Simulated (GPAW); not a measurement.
CdTe:

```xyz
4
Lattice="4.6333 0.0000 0.0000 -2.3166 4.0125 0.0000 0.0000 0.0000 7.6024" Properties=species:S:1:pos:R:3 pbc="T T T"
Te    2.3166    1.3375    6.6494
Te    0.0000    2.6750    2.8481
Cd    2.3166    1.3375    3.8040
Cd    0.0000    2.6750    0.0028
```

Measurements of this composition are mostly on another form, of space group No. 216.

Base run:

```yaml
Program: GPAW 26.7.0
Functional: PBEsol
Potentials_or_basis: PAW data sets generated in the run's folder for this functional
Cutoff: 600 eV
Basis: pw
k_mesh: 7 × 7 × 4
Occupations: fermi-dirac, width 0.05 eV
Spin: no spin polarisation
```

Its results: band gap on the k mesh 0.59 eV, direct; pressure -1.6 GPa; largest force 0.007 eV/Å.

**Question.** The run is repeated on the same cell with these changes: spin from no spin polarisation to spin-orbit coupling, no magnetisation. What comes out?

**Answer.** Band gap on the k mesh 0.27 eV, direct; pressure -1.6 GPa; largest force 0.007 eV/Å.

Spin-orbit coupling splits the band edges, which narrows the gap.

Caveats: spin-orbit coupling is left out, which moves the levels of the heavy elements (some runs); spin-orbit coupling was added after a scalar SCF, so levels and gaps hold it while energy, forces, pressure and moments don't (some runs); this program's spin-orbit splittings come out too wide for heavy elements (some runs).

Time and hardware: of two timed runs behind this (PBEsol band structure; inputs of 4 atoms), the shorter needed 4.4 min of wall time and the longer 4.5 min, on one thread of Arm Neoverse V1. The hosts were shared with other jobs.
